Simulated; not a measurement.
# TiRu: a sweep of LAPW's basis error target

An exercise on one series of results from a longer session: the logs are not shown, and one member is left open.

Method: DFT, PBE, all-electron LAPW, scalar-relativistic.

## The starting structure

Symmetry: Pm-3m, No. 221, cubic system. Conventional cell: a = 3.067 Å, b = 3.067 Å, c = 3.067 Å, α = 90.00°, β = 90.00°, γ = 90.00°. Ti (site symmetry m-3m) has 8 Ru at 2.66 Å as nearest neighbours. Ru (site symmetry m-3m) has 8 Ti at 2.66 Å as nearest neighbours.

As a file:

```
Ti Ru
1.0
     3.06700    0.00000    0.00000
     0.00000    3.06700    0.00000
     0.00000    0.00000    3.06700
Ti Ru
1 1
Direct
  0.50000 0.50000 0.50000
  0.00000 0.00000 0.00000
```

The cell comes from a crystallographic database entry that wasn't checked; take it as a given geometry, which may be far from equilibrium.

Atoms are numbered in the order of the input: Ti1, Ru2.

The first run:

Contents of input.yaml:

```yaml
crystal:
  lattice:
    - [3.067, 0.0, 0.0]
    - [0.0, 3.067, 0.0]
    - [0.0, 0.0, 3.067]
  atoms:
    - { symbol: Ti, position: [0.5, 0.5, 0.5] }
    - { symbol: Ru, position: [0.0, 0.0, 0.0] }
kpoints:
  mp_grid: { grid: [13, 13, 13] }
scf:
  occupations: { method: fermi_dirac, width: 0.08 }
hamiltonian:
  xc: pbe
  pseudopotentials: { kind: all_electron, lapw: { basis_error: 0.03 } }
output:
  forces: true
  stress: true
  eigenvalues: true
```

Steps of the session up to this table: With basis error target 0.03 eV/atom; With basis error target 0.01 eV/atom; With basis error target 0.003 eV/atom; With basis error target 0.0001 eV/atom.

One table of the session follows, with a row left open; its other results are not shown here.

```
basis error target (eV/atom)  pressure (GPa)
                        0.03            3.04
                        0.01               ?
                       0.003            3.01
                      0.0001            3.01
```

Q: Estimate the row for basis error target (eV/atom) = 0.01 from the others.

Worked estimate for «pressure (GPa)». A straight line through the neighbours (0.03, 3.04) and (0.003, 3.01) gives 3.04 + (3.01 − 3.04) × (0.01 − 0.03) / (0.003 − 0.03) = 3.02; a parabola fitted to 3 rows on both sides gives 3.01.

The run gave: pressure (GPa): 3.02. In «pressure (GPa)» the line misses by 0.00 and the parabola by -0.01.

Energies are those extrapolated to zero smearing.

Timing: 4 timed runs behind this (inputs of 2 atoms) took 6.8 to 32 s of wall time each, on one thread (processor not recorded). The program was a development build.
